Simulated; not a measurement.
**Zn₅Cd₂S₈: nudged elastic band, vacancy jump**

Level of theory: DFT PBE, scalar-relativistic, plane waves, PAW. The runs took a 420 eV cutoff, a Γ-centred 4×4×4 mesh and Gaussian smearing (0.05 eV). No spin polarisation.

3 inner image(s), climbing off, force tolerance 0.05 eV/Å, at most 60 iterations, fixed cell.

Time: 8.7 min on 4 threads of Intel(R) Xeon(R) 6975P-C (Granite Rapids), with other jobs on the host, peak memory 3.5 GiB.

Command:
```bash
dft run input.yaml --threads 4 --pin off --max-ram 9216MiB --backend cpu --events-out ev --progress --plain --runs-dir out
```

Input:
```yaml
crystal:
  lattice:
    - [-5.5631914295, 5.5631914295, 0.0]
    - [0.0, 5.5631914295, -5.5631914295]
    - [-5.5631914295, 0.0, -5.5631914295]
  atoms:
    - { symbol: Zn, position: [0.0, 0.5, 0.0] }
    - { symbol: Zn, position: [-0.0024885785, 0.0024885785, 0.5024885785] }
    - { symbol: Zn, position: [0.5024885785, 0.4975114215, -0.0024885785] }
    - { symbol: Zn, position: [-0.0024885785, 0.4975114215, 0.5024885785] }
    - { symbol: Zn, position: [0.5024885785, 0.0024885785, -0.0024885785] }
    - { symbol: Cd, position: [-0.0085457805, 0.0085457805, -0.0085457805] }
    - { symbol: Cd, position: [0.5085457805, 0.4914542195, 0.5085457805] }
    - { symbol: S, position: [0.6295905203, 0.629623608, 0.1111622637] }
    - { symbol: S, position: [0.1303493284, 0.1349222806, 0.5998061104] }
    - { symbol: S, position: [0.6349222806, 0.0998061104, 0.6349222806] }
    - { symbol: S, position: [0.129623608, 0.6111622637, 0.129623608] }
    - { symbol: S, position: [0.1111622637, 0.629623608, 0.6295905203] }
    - { symbol: S, position: [0.5998061104, 0.1349222806, 0.1303493284] }
    - { symbol: S, position: [0.6349222806, 0.6303493284, 0.6349222806] }
    - { symbol: S, position: [0.129623608, 0.1295905203, 0.129623608] }
basis:
  ecutwfc: 420
kpoints:
  mp_grid: { grid: [4, 4, 4] }
hamiltonian:
  xc: pbe
scf:
  occupations: { method: gaussian, width: 0.05 }
output:
  forces: true
neb:
  images: 3
  f_tol: 0.05
  max_iterations: 60
  order_check: false
  final_atoms:
    - { symbol: Zn, position: [0.0024878927, 0.4975121073, -0.0024878927] }
    - { symbol: Zn, position: [-0.5024878927, 0.0024878927, 0.5024878927] }
    - { symbol: Zn, position: [0.5, 0.5, 0.0] }
    - { symbol: Zn, position: [0.0024878927, 0.4975121073, 0.5024878927] }
    - { symbol: Zn, position: [0.4975121073, 0.0024878927, -0.0024878927] }
    - { symbol: Cd, position: [0.0085472278, 0.0085472278, -0.0085472278] }
    - { symbol: Cd, position: [0.4914527722, 0.4914527722, 0.5085472278] }
    - { symbol: S, position: [0.6296231202, 0.6296231202, 0.111163316] }
    - { symbol: S, position: [0.1349228476, 0.1349228476, 0.5998050435] }
    - { symbol: S, position: [0.6303492612, 0.0998050435, 0.6349228476] }
    - { symbol: S, position: [0.1295904437, 0.611163316, 0.1296231202] }
    - { symbol: S, position: [0.0998050435, 0.6303492612, 0.6349228476] }
    - { symbol: S, position: [0.611163316, 0.1295904437, 0.1296231202] }
    - { symbol: S, position: [0.6296231202, 0.6296231202, 0.6295904437] }
    - { symbol: S, position: [0.1349228476, 0.1349228476, 0.1303492612] }
  climbing: false
```

Output (its end):
```
...
    - [-5.5631914295, 0.0, -5.5631914295]
  atoms:
    - { symbol: Zn, position: [-0.0021465202933260152, 0.4962913710986381, -0.0005047728299923393] }
    - { symbol: Zn, position: [-0.2238368878196213, -0.12136851171540061, 0.5690366414497341] }
    - { symbol: Zn, position: [0.5063954499994713, 0.49626621594234177, -0.000617977534087405] }
    - { symbol: Zn, position: [0.02716251488957755, 0.4551030544108898, 0.4908300747025392] }
    - { symbol: Zn, position: [0.47880349797729926, 0.028829813179131962, 0.013299200978795438] }
    - { symbol: Cd, position: [0.0057034938961904764, 0.01840553503378966, -0.029703539920059148] }
    - { symbol: Cd, position: [0.4777806910862744, 0.565029864585966, 0.47939746451357845] }
    - { symbol: S, position: [0.6260294101277413, 0.6549507130138004, 0.0928906374956025] }
    - { symbol: S, position: [0.15584123655715515, 0.10661532726260292, 0.5828069063750129] }
    - { symbol: S, position: [0.5906186182003329, 0.1659319706822348, 0.6518228911733872] }
    - { symbol: S, position: [0.13568634088247084, 0.6127487320455067, 0.11591328839449538] }
    - { symbol: S, position: [0.08832094515796796, 0.6266241280479399, 0.6264864577738669] }
    - { symbol: S, position: [0.6104421063303396, 0.1340303015271057, 0.1408331034938457] }
    - { symbol: S, position: [0.6587649151128364, 0.6264823781870328, 0.6263922134354853] }
    - { symbol: S, position: [0.11443418789529095, 0.1340591066984205, 0.14111741049779605] }
```

The run converged.

Final band:

```csv
image,s (Å),ΔE (eV)
0,0.000,0.000
1,1.204,0.714
2,2.408,1.170
3,3.612,0.715
4,4.816,0.000
```

Highest image over the start 1.170 eV, over the end 1.170 eV. The order of the saddle wasn't checked, and a path that keeps a symmetry can read too high. Without a climbing image the barrier can read too low.

By iteration:

```csv
iteration,largest band force component (eV/Å),highest image (eV)
1,85.931,22.873
2,19.337,5.152
3,11.736,3.305
4,4.664,1.832
5,2.164,1.408
6,0.875,1.277
7,0.363,1.238
8,0.185,1.207
9,0.077,1.174
10,0.041,1.170
```

Images of the last band (Å, true forces in eV/Å):

```xyz
15
Lattice="-5.563 5.563 0.000 0.000 5.563 -5.563 -5.563 0.000 -5.563" Properties=species:S:1:pos:R:3:forces:R:3 pbc="T T T" image=0 dE_eV=0.0000
Zn    0.000    2.782   -2.782    0.000    0.000    0.000
Zn   -2.782    0.000   -2.809    0.000    0.000   -0.008
Zn   -2.782    5.563   -2.754    0.000    0.000    0.008
Zn   -2.782    2.754   -5.563    0.000   -0.008    0.000
Zn   -2.782    2.809    0.000    0.000    0.008    0.000
Cd    0.095    0.000    0.000   -0.015    0.000    0.000
Cd   -5.658    5.563   -5.563    0.015    0.000    0.000
S    -4.121    7.005   -4.121   -0.006   -0.005   -0.005
S    -4.062    1.476   -4.087    0.000    0.001    0.001
S    -7.064    4.087   -4.087    0.000   -0.001    0.001
S    -1.442    4.121   -4.121    0.006    0.005   -0.005
S    -4.121    4.121   -7.005   -0.006    0.005    0.005
S    -4.062    4.087   -1.476    0.000   -0.001   -0.001
S    -7.064    7.039   -7.039    0.000    0.001   -0.001
S    -1.442    1.442   -1.442    0.006   -0.005    0.005
15
Lattice="-5.563 5.563 0.000 0.000 5.563 -5.563 -5.563 0.000 -5.563" Properties=species:S:1:pos:R:3:forces:R:3 pbc="T T T" image=1 dE_eV=0.7136
Zn   -0.018    2.733   -2.813    0.006   -0.056   -0.034
Zn   -2.272   -0.822   -2.577   -0.220    0.733   -0.055
Zn   -2.797    5.617   -2.725    0.039   -0.006    0.023
Zn   -2.864    2.694   -5.352    0.059   -0.027   -0.061
Zn   -2.775    2.788   -0.180    0.005   -0.067    0.029
Cd    0.126    0.107    0.087    0.028   -0.052    0.033
Cd   -5.501    5.745   -5.739   -0.082   -0.058    0.035
S    -4.054    7.075   -4.166   -0.005   -0.072   -0.002
S    -4.133    1.505   -3.893    0.007   -0.004   -0.044
S    -6.830    3.990   -4.421    0.092   -0.191    0.097
S    -1.443    4.161   -4.061    0.003   -0.032   -0.019
S    -4.088    3.997   -6.970   -0.051   -0.006   -0.001
S    -4.132    4.146   -1.490    0.070   -0.030    0.022
S    -7.138    7.139   -6.986    0.043   -0.043   -0.001
S    -1.455    1.281   -1.562    0.008   -0.088   -0.022
15
Lattice="-5.563 5.563 0.000 0.000 5.563 -5.563 -5.563 0.000 -5.563" Properties=species:S:1:pos:R:3:forces:R:3 pbc="T T T" image=2 dE_eV=1.1702
Zn    0.015    2.749   -2.758   -0.003   -0.001    0.011
Zn   -1.920   -1.920   -2.490    0.006    0.008   -0.016
Zn   -2.814    5.578   -2.757   -0.001   -0.003    0.011
Zn   -2.882    2.683   -5.262    0.024    0.023    0.010
Zn   -2.738    2.824   -0.234    0.036    0.036   -0.011
Cd    0.134    0.134    0.063    0.018    0.018    0.027
Cd   -5.325    5.801   -5.810    0.038    0.040   -0.016
S    -3.999    7.126   -4.160   -0.019   -0.020    0.001
S    -4.109    1.460   -3.835   -0.028   -0.020   -0.008
S    -6.912    4.209   -4.549   -0.032   -0.042    0.013
S    -1.400    4.164   -4.054   -0.010   -0.010   -0.013
S    -3.977    3.977   -6.971   -0.025    0.003    0.001
S    -4.179    4.142   -1.529    0.003   -0.007   -0.006
S    -7.150    7.150   -6.970    0.002   -0.027    0.003
S    -1.422    1.382   -1.531   -0.008    0.002   -0.007
15
Lattice="-5.563 5.563 0.000 0.000 5.563 -5.563 -5.563 0.000 -5.563" Properties=species:S:1:pos:R:3:forces:R:3 pbc="T T T" image=3 dE_eV=0.7154
Zn    0.055    2.765   -2.726   -0.006    0.039    0.024
Zn   -0.822   -2.272   -2.576    0.737   -0.224   -0.058
Zn   -2.830    5.545   -2.812   -0.056    0.005   -0.034
Zn   -2.871    2.700   -5.351   -0.027    0.058   -0.060
Zn   -2.775    2.787   -0.181   -0.066    0.008    0.030
Cd    0.106    0.126    0.087   -0.051    0.027    0.032
Cd   -5.380    5.626   -5.740   -0.058   -0.082    0.036
S    -4.050    7.072   -4.167   -0.073   -0.006   -0.003
S    -4.064    1.436   -3.893   -0.006    0.009   -0.044
S    -7.133    4.293   -4.423   -0.194    0.091    0.097
S    -1.403    4.120   -4.061   -0.033    0.002   -0.018
S    -3.987    3.989   -6.987   -0.042    0.044   -0.002
S    -4.282    4.109   -1.561   -0.087    0.010   -0.020
S    -7.130    7.039   -6.968   -0.006   -0.051    0.000
S    -1.417    1.430   -1.492   -0.031    0.070    0.021
15
Lattice="-5.563 5.563 0.000 0.000 5.563 -5.563 -5.563 0.000 -5.563" Properties=species:S:1:pos:R:3:forces:R:3 pbc="T T T" image=4 dE_eV=0.0000
Zn    0.000    2.782   -2.754    0.000    0.000    0.008
Zn    0.000   -2.782   -2.809    0.000    0.000   -0.008
Zn   -2.782    5.563   -2.782    0.000    0.000    0.000
Zn   -2.809    2.782   -5.563   -0.008    0.000    0.000
Zn   -2.754    2.782    0.000    0.008    0.000    0.000
Cd    0.000    0.095    0.000    0.000   -0.015    0.000
Cd   -5.563    5.468   -5.563    0.000    0.015    0.000
S    -4.121    7.005   -4.121   -0.005   -0.006   -0.005
S    -4.087    1.501   -4.087    0.001    0.000    0.001
S    -7.039    4.062   -4.087   -0.001    0.000    0.001
S    -1.442    4.121   -4.121    0.005    0.006   -0.005
S    -4.087    4.062   -7.039    0.001    0.000   -0.001
S    -4.121    4.121   -1.442   -0.005    0.006    0.005
S    -7.005    7.005   -7.005    0.005   -0.006    0.005
S    -1.476    1.501   -1.476   -0.001    0.000   -0.001
```